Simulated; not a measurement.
Fe2B: the effect of target pressure

The system is Fe2B.

```
CELL_PARAMETERS angstrom
-2.54950 2.54950 2.12000
2.54950 -2.54950 2.12000
2.54950 2.54950 -2.12000
ATOMIC_POSITIONS crystal
Fe 0.66700 0.83300 0.50000
Fe 0.83300 0.33300 0.16600
Fe 0.33300 0.16700 0.50000
Fe 0.16700 0.66700 0.83400
B 0.25000 0.25000 0.00000
B 0.75000 0.75000 0.00000
```

Alike in all runs:

```yaml
Program: an electronic-structure code
Task: relaxation of cell and atoms
Functional: PBEsol
Potentials_or_basis: built-in PAW
Cutoff: "420 eV (not typed: the program's choice for these potentials)"
k_mesh: 8 × 8 × 8
Occupations: fermi-dirac, width 0.05 eV
Spin: collinear spin, ferromagnetic start
Starting_moments: "[3.0, 3.0, 3.0, 3.0, 0.0, 0.0] μB"
```

Each run relaxes the cell or the atoms first.

```tsv
target pressure	relaxed volume (Å³/atom)	moment (μB)
0 GPa	8.60	6.49
2 GPa	8.53	6.34
5 GPa	8.43	6.12
10 GPa	?	?
20 GPa	8.02	5.23
30 GPa	7.78	4.36
```

Task: What does the run with target pressure 10 GPa give?

Result: Relaxed volume 8.28 Å³/atom; moment 5.79 μB.

Worked out: In Murnaghan's law V^(-B') rises as a straight line in P. The other rows fit best with B' = 3.4, V0 = 8.60 Å³/atom and B0 = 253 GPa, which gives 8.28 Å³/atom at 10 GPa, against the run's 8.28. A parabola through the other rows of the moment, of slope -0.0629 μB per GPa there, gives 5.88 μB, against the run's 5.79.

Caveats: the plane-wave basis is chosen anew once the cell has moved, so the energies of steps on either side of that aren't comparable; the PAW data sets come from PBE, with cores solved anew for the run's functional, which leaves a small shift of forces and pressure; the volume moved by over 15 % (some runs).

Timing: 6 timed runs behind this (PBEsol cell relaxation; inputs of 6 atoms) took 79 s to 1.8 min of wall time each (median 94 s), on 2 threads of Arm Neoverse V1. Launch command: `dft run input.yaml --threads 2 --pin off --max-ram 5632MiB --backend cpu --events-out ev --progress --plain --runs-dir out`. The hosts were shared with other jobs. The program was a development build.
